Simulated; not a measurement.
ZnCdSe2:

```
Cd Se Zn
1.0
     4.15045    0.00000    0.00000
     0.00000    4.15045    0.00000
     0.00000    0.00000    5.96197
Cd Se Zn
1 2 1
Cartesian
  0.0000 0.0000 0.0000
  2.0752 0.0000 1.6331
  0.0000 2.0752 4.3289
  2.0752 2.0752 2.9810
```

The cell comes from a database or a generator and needn't be the stable form of this composition.

Base run:

- Program: an electronic-structure code
- Functional: LDA
- Potentials or basis: built-in PAW
- Cutoff: 420 eV (not typed: the program's choice for these potentials)
- k mesh: 7 × 7 × 5
- Occupations: fermi-dirac, width 0.05 eV
- Spin: no spin polarisation

Its results: band gap on the k mesh 0.52 eV, direct; pressure -3.3 GPa; largest force 0.066 eV/Å.

**Question.** The run is repeated on the same cell with these changes: functional from LDA to PBEsol. What comes out?

**Answer.** Band gap on the k mesh 0.66 eV, direct; pressure -1.3 GPa; largest force 0.050 eV/Å.

PBEsol binds less tightly than LDA, so the same cell stands under more pressure.

Caveats: the PAW data sets come from PBE, with cores solved anew for the run's functional, which leaves a small shift of forces and pressure.

Wall times with 4 atoms in the input: PBEsol band structure, 23 s; LDA band structure, 31 s. They ran on one thread of Intel Xeon at 2.3 GHz. Each time covers all that its run computed. The hosts were shared, and the program was a development build.
